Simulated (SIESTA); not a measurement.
Wanted: the native input for a SIESTA 5.4.2 run.

| Property | Result |
| --- | --- |
| Task | band structure |
| Functional | PBEsol |
| Potentials or basis | PseudoDojo 0.4 standard (PBEsol files) |
| Basis | DZP (energy shift 0.003 Ry; two zetas on semicore shells) |
| Grid cutoff | 800 Ry |
| Energy shift | 0.003 Ry |
| k mesh | 7 × 7 × 7 |
| Occupations | fermi-dirac, width 0.05 eV |
| Spin | no spin polarisation |

Ti3Sn:

```
CELL_PARAMETERS angstrom
4.15693 0.00000 0.00000
0.00000 4.15693 0.00000
0.00000 0.00000 4.15693
ATOMIC_POSITIONS crystal
Sn 0.00000 0.00000 0.00000
Ti 0.00000 0.50000 0.50000
Ti 0.50000 0.00000 0.50000
Ti 0.50000 0.50000 0.00000
```

Measurements of this composition are mostly on another form, of space group No. 194.

These files were run (other wordings do the same):

Ti3Sn.fdf

```
SystemName                      Ti3Sn
SystemLabel                     Ti3Sn
NumberOfSpecies                 2
NumberOfAtoms                   4
%block ChemicalSpeciesLabel
  1  50 Sn
  2  22 Ti
%endblock ChemicalSpeciesLabel

LatticeConstant                 1.0 Ang
%block LatticeVectors
     4.1569288900     0.0000000000     0.0000000000
     0.0000000000     4.1569288900     0.0000000000
     0.0000000000     0.0000000000     4.1569288900
%endblock LatticeVectors
AtomicCoordinatesFormat         Fractional
%block AtomicCoordinatesAndAtomicSpecies
     0.0000000000     0.0000000000     0.0000000000  1  Sn
     0.0000000000     0.5000000000     0.5000000000  2  Ti
     0.5000000000     0.0000000000     0.5000000000  2  Ti
     0.5000000000     0.5000000000     0.0000000000  2  Ti
%endblock AtomicCoordinatesAndAtomicSpecies

%block kgrid.MonkhorstPack
    7   0   0  0.0
    0   7   0  0.0
    0   0   7  0.0
%endblock kgrid.MonkhorstPack
XC.Functional                   GGA
XC.Authors                      PBEsol
PAO.BasisSize                   DZP
PAO.EnergyShift                 0.003 Ry
Mesh.Cutoff                     800 Ry
OccupationFunction              FD
ElectronicTemperature           0.05 eV
MaxSCFIterations                120
SCF.MustConverge                false
SCF.Mixer.Method                Pulay
SCF.Mixer.Weight                0.25
SCF.Mixer.History               8
SCF.DM.Tolerance                5.0e-05
SCF.H.Tolerance                 1.0e-03 eV
WriteForces                     true
Charge.Mulliken                 end
BandLinesScale                  ReciprocalLatticeVectors
%block BandLines
    1    0.000000   0.000000   0.000000  \Gamma
   11    0.000000   0.500000   0.000000  X
   11    0.500000   0.500000   0.000000  M
   15    0.000000   0.000000   0.000000  \Gamma
   18    0.500000   0.500000   0.500000  R
   15    0.000000   0.500000   0.000000  X
    1    0.500000   0.500000   0.000000  M
   11    0.500000   0.500000   0.500000  R
%endblock BandLines
%block PAO.Basis
  Sn 4
  n=5 0 2
    6.406 0.000
  n=5 1 2
    8.599 0.000
  n=4 2 2
    3.767 0.000
  n=5 2 1
    8.599
  Ti 5
  n=3 0 2
    3.151 0.000
  n=4 0 2
    8.703 0.000
  n=3 1 2
    3.568 0.000
  n=4 1 1
    8.703
  n=3 2 2
    6.267 0.000
%endblock PAO.Basis
```

Potentials or basis: PseudoDojo 0.4 standard (PBEsol files), DZP (energy shift 0.003 Ry; two zetas on semicore shells).

Command:

```console
$ siesta < Ti3Sn.fdf > Ti3Sn.out 2>&1
```

It gave:

| Item | Value |
| --- | --- |
| Pressure | -3.1 GPa |
| Band gap on the k mesh | none (metal or under the smearing width) |

Caveat: spin-orbit coupling is left out, which moves the levels of the heavy elements; the basis of atomic orbitals isn't converged, which shifts pressures, moduli and gaps.

It took 2.5 min on 1 thread of Arm Neoverse V2, with other jobs on the host, peak memory 0.54 GiB.
